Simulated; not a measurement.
# TaMo: a strain scan

Aim: for TaMo, see how energy and stress answer to the strain pattern (0, 0, 1, 0, 0, 0).

Computed with an electronic-structure code (DFT PBE, scalar-relativistic, plane waves, PAW, unless a step's input says otherwise).

1 further run of the same task is left out (set aside as unsound or not needed).

### Step 1. The system as given

The structure is orthorhombic, space group Cmmm (No. 65). The conventional cell has a = 3.219 Å, b = 4.659 Å, c = 4.460 Å, α = 90.00°, β = 90.00°, γ = 90.00°. Around Ta (site symmetry mmm) lie 4 Mo at 2.75 Å and 4 Ta at 2.83 Å. Mo (site symmetry mmm) is surrounded by 4 Ta at 2.75 Å and 4 Mo at 2.83 Å.

As a file:

```
CELL_PARAMETERS angstrom
1.60971 -2.32940 0.00000
1.60971 2.32940 0.00000
0.00000 0.00000 4.45999
ATOMIC_POSITIONS crystal
Ta 0.50000 0.50000 0.50000
Mo 0.00000 0.00000 0.00000
```

It goes back to an entry of the Materials Project, which need not be the stable form.

No relaxation comes first: the listed cell is the starting point.

### Step 2. The undisturbed cell

The input, input.yaml:

```yaml
crystal:
  lattice:
    - [1.60970798, -2.3293974034, 0.0]
    - [1.60970798, 2.3293974034, 0.0]
    - [0.0, 0.0, 4.4599889633]
  atoms:
    - { symbol: Ta, position: [0.5, 0.5, 0.5] }
    - { symbol: Mo, position: [0.0, 0.0, 0.0] }
basis:
  ecutwfc: 420
kpoints:
  mp_grid: { grid: [18, 18, 12] }
hamiltonian:
  xc: pbe
scf:
  occupations: { method: gaussian, width: 0.15 }
output:
  forces: true
  stress: true
  eigenvalues: true
```

Log (excerpt; [...] marks lines left out):

```text
Warning: RAYON_NUM_THREADS=1 ignored (pool sized by the plan → 1); use --threads N
[...]
Pseudopotentials: kind: paw
Pseudopotential: Ta, paw, valence charge 13, recommended cutoff 420 eV (normal), Ta.paw
Pseudopotential: Mo, paw, valence charge 14, recommended cutoff 420 eV (normal), Mo.paw
Functional definition: PBE
[...]
Crystal: 2 atoms, lattice volume = 33.447 Å³
Basis set: ecut = 420 eV, 641 PW (Γ), exchange–correlation on 40×40×60 points (8 copies of the dense FFT grid, shifted against one another)
Bands: 18, of which v1, the nominal top of the filled ones, is band 14 counted from 1 (13 counted from 0)
Symmetry: 8 space group operations
Space group: Cmmm (ITA 65), of the structure as read, at distance tolerance 3.2e-5 Å
k-points: 637 of 3888
[...]
SCF iter   1: F=—  HF=-14888.473989 eV  |F-HF|=—  |Δ(HF+E_count)|=         —  Δρ=3.98e-3  dr2=1.04e-2  ethr=1.77e-3  ⟨swp⟩=5.1  Hψ=50156  notcnv=0
[...]
SCF iter   6: F=-14888.472644 eV  HF=-14888.472644 eV  |F-HF|=3.84e-8  |Δ(HF+E_count)|=   6.74e-8  Δρ=8.10e-6  dr2=4.76e-8  ethr=3.70e-10  ⟨swp⟩=5.9  Hψ=49311  notcnv=0
[...]
SCF converged after 6 iterations
Free energy (F): -14888.472644 eV
[...]
E sigma→0 (E₀):  -14888.464357 eV
Entropy (-TS):   -0.016575 eV (-8.287 meV/atom)
Fermi energy:    19.696739 eV
[...]
--- Forces (eV/Å), atoms counted from 1 ---
  atom   1  Ta     0.00000000     0.00000000     0.00000000
  atom   2  Mo    -0.00000000     0.00000000     0.00000000
[...]
--- Stress (GPa, compression-positive) ---
        2.719907       0.000000      -0.000000
        0.000000       2.109747      -0.000000
       -0.000000      -0.000000       2.506356
  P = ⅓ Tr σ = 2.4453 GPa (24.453 kbar)
--- Band table (eV; the first three rows and the last of 637) ---
  k-point 0: bands = ["-47.3821", "-40.7797", "-15.2556", "-14.5916", "-14.3941", "-13.5952", "-13.4984", "-13.3483", "12.2186", "15.1606", "17.4804", "19.1818", "19.4719", "20.0771", "21.8951", "21.9128", "21.9413", "23.5309"]
[...]
```

Wall time 30 s (1 thread of an Arm CPU, shared host); peak memory 0.56 GiB.

The reference gives a free energy of -14888.4726 eV, pressure 2.45 GPa, largest force 0.000 eV/Å and gap on the mesh none (metal).

### Step 3. Setting up a strain scan

The cell is strained by ε times the Voigt pattern (0, 0, 1, 0, 0, 0) (xx, yy, zz, yz, xz, xy; engineering shear), with fractional coordinates fixed (clamped ions). The stress on the pattern is the sum of the stress components weighted by it, tension positive.

### Step 4. Point ε = -0.1000

Edit input.yaml of step 2 so:

```diff
@@ -4,3 +4,3 @@
     - [1.60970798, 2.3293974034, 0.0]
-    - [0.0, 0.0, 4.4599889633]
+    - [0.0, 0.0, 4.013990067]
   atoms:
```

Log (excerpt; [...] marks lines left out):

```text
Warning: RAYON_NUM_THREADS=1 ignored (pool sized by the plan → 1); use --threads N
[...]
[... 4 set-up lines as earlier in the session ...]
[...]
Crystal: 2 atoms, lattice volume = 30.102 Å³
Basis set: ecut = 420 eV, 583 PW (Γ), exchange–correlation on 40×40×54 points (8 copies of the dense FFT grid, shifted against one another)
Bands: 18, of which v1, the nominal top of the filled ones, is band 14 counted from 1 (13 counted from 0)
[... 1 set-up line as earlier in the session ...]
Space group: Cmmm (ITA 65), of the structure as read, at distance tolerance 3.1e-5 Å
k-points: 637 of 3888
[...]
SCF iter   1: F=—  HF=-14887.940953 eV  |F-HF|=—  |Δ(HF+E_count)|=         —  Δρ=5.59e-3  dr2=8.24e-3  ethr=1.77e-3  ⟨swp⟩=5.1  Hψ=50813  notcnv=0
[...]
SCF iter   6: F=-14887.938513 eV  HF=-14887.938513 eV  |F-HF|=9.82e-9  |Δ(HF+E_count)|=   8.02e-9  Δρ=5.64e-6  dr2=1.31e-8  ethr=3.70e-10  ⟨swp⟩=5.2  Hψ=42343  notcnv=0
[...]
SCF converged after 6 iterations
Free energy (F): -14887.938513 eV
[...]
E sigma→0 (E₀):  -14887.932419 eV
Entropy (-TS):   -0.012187 eV (-6.094 meV/atom)
Fermi energy:    22.353494 eV
[...]
--- Forces (eV/Å), atoms counted from 1 ---
  atom   1  Ta     0.00000000     0.00000000     0.00000000
  atom   2  Mo     0.00000000     0.00000000     0.00000000
[...]
--- Stress (GPa, compression-positive) ---
       29.766452       0.000000       0.000000
        0.000000      25.221044       0.000000
        0.000000       0.000000      53.469101
  P = ⅓ Tr σ = 36.1522 GPa (361.522 kbar)
--- Band table (eV; the first three rows and the last of 637) ---
  k-point 0: bands = ["-44.6620", "-38.0870", "-13.0233", "-12.1539", "-11.7171", "-10.7049", "-10.6684", "-10.6127", "14.4330", "16.8809", "19.2678", "20.4620", "21.7095", "23.2414", "24.2885", "25.3515", "26.3337", "26.6463"]
[...]
```

It took 27 s on 1 thread of an Arm CPU, shared host; peak memory 0.54 GiB.

### Step 5. At ε = 0.0750

Edit input.yaml of step 4 so:

```diff
@@ -4,3 +4,3 @@
     - [1.60970798, 2.3293974034, 0.0]
-    - [0.0, 0.0, 4.013990067]
+    - [0.0, 0.0, 4.7944881355]
   atoms:
```

Log (excerpt; [...] marks lines left out):

```text
Warning: RAYON_NUM_THREADS=1 ignored (pool sized by the plan → 1); use --threads N
[...]
[... 4 set-up lines as earlier in the session ...]
[...]
Crystal: 2 atoms, lattice volume = 35.955 Å³
Basis set: ecut = 420 eV, 703 PW (Γ), exchange–correlation on 40×40×72 points (8 copies of the dense FFT grid, shifted against one another)
Bands: 18, of which v1, the nominal top of the filled ones, is band 14 counted from 1 (13 counted from 0)
[... 1 set-up line as earlier in the session ...]
Space group: Cmmm (ITA 65), of the structure as read, at distance tolerance 3.3e-5 Å
k-points: 637 of 3888
[...]
SCF iter   1: F=—  HF=-14888.334796 eV  |F-HF|=—  |Δ(HF+E_count)|=         —  Δρ=4.08e-3  dr2=1.37e-2  ethr=1.77e-3  ⟨swp⟩=5.1  Hψ=50573  notcnv=0
[...]
SCF converged after 6 iterations
Free energy (F): -14888.333433 eV
[...]
E sigma→0 (E₀):  -14888.323628 eV
Entropy (-TS):   -0.019610 eV (-9.805 meV/atom)
Fermi energy:    18.106135 eV
[...]
--- Forces (eV/Å), atoms counted from 1 ---
  atom   1  Ta     0.00000000     0.00000000     0.00000000
  atom   2  Mo    -0.00000000     0.00000000     0.00000000
[...]
--- Stress (GPa, compression-positive) ---
       -7.696787       0.000000       0.000000
        0.000000     -10.637520       0.000000
        0.000000       0.000000     -18.087170
  P = ⅓ Tr σ = -12.1405 GPa (-121.405 kbar)
--- Band table (eV; the first three rows and the last of 637) ---
  k-point 0: bands = ["-49.1428", "-42.5192", "-16.7809", "-16.2532", "-16.1052", "-15.4932", "-15.2502", "-15.0640", "10.8727", "13.9126", "16.2242", "17.7390", "18.1591", "18.2990", "19.2961", "19.8871", "20.3455", "21.6241"]
[...]
```

It took 43 s on 1 thread of an Arm CPU, shared host; peak memory 0.58 GiB.

### Step 6. ε = -0.0500

Edit input.yaml of step 5 so:

```diff
@@ -4,3 +4,3 @@
     - [1.60970798, 2.3293974034, 0.0]
-    - [0.0, 0.0, 4.7944881355]
+    - [0.0, 0.0, 4.2369895151]
   atoms:
```

Log (excerpt; [...] marks lines left out):

```text
Warning: RAYON_NUM_THREADS=1 ignored (pool sized by the plan → 1); use --threads N
[...]
[... 4 set-up lines as earlier in the session ...]
[...]
Crystal: 2 atoms, lattice volume = 31.774 Å³
Basis set: ecut = 420 eV, 621 PW (Γ), exchange–correlation on 40×40×60 points (8 copies of the dense FFT grid, shifted against one another)
Bands: 18, of which v1, the nominal top of the filled ones, is band 14 counted from 1 (13 counted from 0)
[... 2 set-up lines as earlier in the session ...]
k-points: 637 of 3888
[...]
SCF iter   1: F=—  HF=-14888.340223 eV  |F-HF|=—  |Δ(HF+E_count)|=         —  Δρ=4.31e-3  dr2=9.11e-3  ethr=1.77e-3  ⟨swp⟩=5.2  Hψ=50067  notcnv=0
[...]
SCF iter   6: F=-14888.338687 eV  HF=-14888.338687 eV  |F-HF|=2.22e-8  |Δ(HF+E_count)|=   3.17e-8  Δρ=7.13e-6  dr2=2.87e-8  ethr=3.70e-10  ⟨swp⟩=5.9  Hψ=46565  notcnv=0
[...]
SCF converged after 6 iterations
Free energy (F): -14888.338687 eV
[...]
E sigma→0 (E₀):  -14888.331876 eV
Entropy (-TS):   -0.013620 eV (-6.810 meV/atom)
Fermi energy:    20.941035 eV
[...]
--- Forces (eV/Å), atoms counted from 1 ---
  atom   1  Ta    -0.00000000     0.00000000     0.00000000
  atom   2  Mo     0.00000000     0.00000000     0.00000000
[...]
--- Stress (GPa, compression-positive) ---
       13.442821       0.000000       0.000000
        0.000000      12.596150       0.000000
        0.000000       0.000000      24.373539
  P = ⅓ Tr σ = 16.8042 GPa (168.042 kbar)
--- Band table (eV; the first three rows and the last of 637) ---
  k-point 0: bands = ["-46.0794", "-39.4938", "-14.1753", "-13.4028", "-13.1175", "-12.1787", "-12.1765", "-12.0669", "13.2575", "16.0114", "18.3571", "19.7957", "20.5977", "21.5625", "23.0362", "23.5671", "23.9755", "25.1344"]
[...]
```

Run time: 29 s. Hardware: 1 thread of an Arm CPU, shared host; peak memory 0.55 GiB.

### Step 7. ε = 0.0250

Edit input.yaml of step 6 so:

```diff
@@ -4,3 +4,3 @@
     - [1.60970798, 2.3293974034, 0.0]
-    - [0.0, 0.0, 4.2369895151]
+    - [0.0, 0.0, 4.5714886874]
   atoms:
```

Log (excerpt; [...] marks lines left out):

```text
[...]
SCF converged after 6 iterations
Free energy (F): -14888.463090 eV
[...]
E sigma→0 (E₀):  -14888.454257 eV
Entropy (-TS):   -0.017666 eV (-8.833 meV/atom)
Fermi energy:    19.132420 eV
[...]
--- Forces (eV/Å), atoms counted from 1 ---
  atom   1  Ta     0.00000000     0.00000000     0.00000000
  atom   2  Mo     0.00000000     0.00000000     0.00000000
[...]
--- Stress (GPa, compression-positive) ---
       -1.331047       0.000000       0.000000
        0.000000      -2.466946       0.000000
        0.000000       0.000000      -5.899182
  P = ⅓ Tr σ = -3.2324 GPa (-32.324 kbar)
--- Band table (eV; the first three rows and the last of 637) ---
  k-point 0: bands = ["-47.9936", "-41.3826", "-15.7745", "-15.1617", "-14.9902", "-14.2559", "-14.1101", "-13.9471", "11.7439", "14.7408", "17.0539", "18.8854", "18.8993", "19.3988", "20.9815", "21.2030", "21.3592", "22.8407"]
[...]
```

It took 30 s on 1 thread of an Arm CPU, shared host; peak memory 0.56 GiB.

### Step 8. The scan collected

The scan, with free energies counted from the undisturbed cell:

| ε | ΔE (meV/atom) | stress on the pattern (GPa) | pressure (GPa) |
| --- | --- | --- | --- |
| -0.1000 | 267.1 | -53.47 | 36.2 |
| -0.0500 | 67.0 | -24.37 | 16.8 |
| 0.0000 | 0.0 | -2.51 | 2.4 |
| 0.0250 | 4.8 | 5.90 | -3.2 |
| 0.0750 | 69.6 | 18.09 | -12.1 |

### Step 9. Results

| quantity | value |
| --- | --- |
| slope of the stress at ε = 0, from the points at -0.0500, 0 and 0.0250 | 370 GPa |

**Reading.** The slope of the stress at zero strain, 370 GPa, estimates C33 with clamped ions in this Cartesian frame; letting the atoms relax could not make it stiffer. The step is wide, so higher orders mix in. The reference stands under 2.4 GPa, so this is no zero-stress constant. The undisturbed cell stays the lowest of the sampled points. Spin-orbit coupling is left out for Ta.
